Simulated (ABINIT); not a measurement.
A run of ABINIT 10.8.3 (patched build) is set up as follows.

Contents of run.abi:

```
# Pseudopotentials
pp_dirpath "./"
pseudos "Au.GGA_PBE-JTH.xml, Nb.GGA_PBE-JTH.xml"

# Structure
acell 5.215 5.215 5.215 Angstrom
rprim
     1.0000000000     0.0000000000     0.0000000000
     0.0000000000     1.0000000000     0.0000000000
     0.0000000000     0.0000000000     1.0000000000
ntypat 2
znucl 79 41
natom 8
typat 1 1 2 2 2 2 2 2
xred
     0.4946490000     0.5022500000     0.4939440000
    -0.0021520000     0.0024260000    -0.0062110000
     0.0016910000     0.5050370000     0.2406030000
     0.0073390000     0.4917640000     0.7427830000
     0.5034340000     0.2473660000     0.0159130000
     0.7407620000     0.0042730000     0.5026120000
     0.4998730000     0.7548390000     0.0039760000
     0.2477630000    -0.0039410000     0.4958450000
chkprim 0
chksymtnons 0
tolsym 1.0e-6

# Plane-wave basis
ecut 20.0
pawecutdg 40.0
pawxcdev 0

# k points
kptopt 1
ngkpt 5 5 5
nshiftk 1
shiftk 0.0 0.0 0.0

# Exchange and correlation
ixc 11

# Bands and occupations
nband 60
occopt 3
tsmear 0.05 eV

# SCF cycle
nstep 100
tolvrs 1.0e-9

# Output
iomode 3
prtwf 0
prtden 0
prteig 0
prtebands 0
enunit 2
prtvol 2
```

Potentials or basis: JTH PAW PBE v2.0.

Launch:

```sh
$ mpirun --bind-to none -np 4 abinit run.abi > log 2>&1
```

Problem. Estimate the largest force.

Solution. 0.652 eV/Å.

Problem. What does it give for the pressure?

Solution. 2.6 GPa.

Problem. Predict the band gap on the k mesh.

Solution. None (metal or under the smearing width).

Forces on the atoms (eV/Å):
```
Au   0.356 -0.057  0.543
Au   0.092 -0.154  0.122
Nb  -0.229  0.006  0.185
Nb  -0.283  0.196  0.084
Nb  -0.185  0.291 -0.494
Nb   0.422 -0.110 -0.075
Nb   0.044 -0.335 -0.394
Nb  -0.217  0.163  0.029
```

The run has no spin-orbit coupling, so splittings on Au are missing.

Cost: a run of the PBE single point behind this (8 atoms in its input) took 6.5 min of wall time on 4 MPI ranks of Arm Neoverse V2. The host was shared with other jobs, which can slow a run.
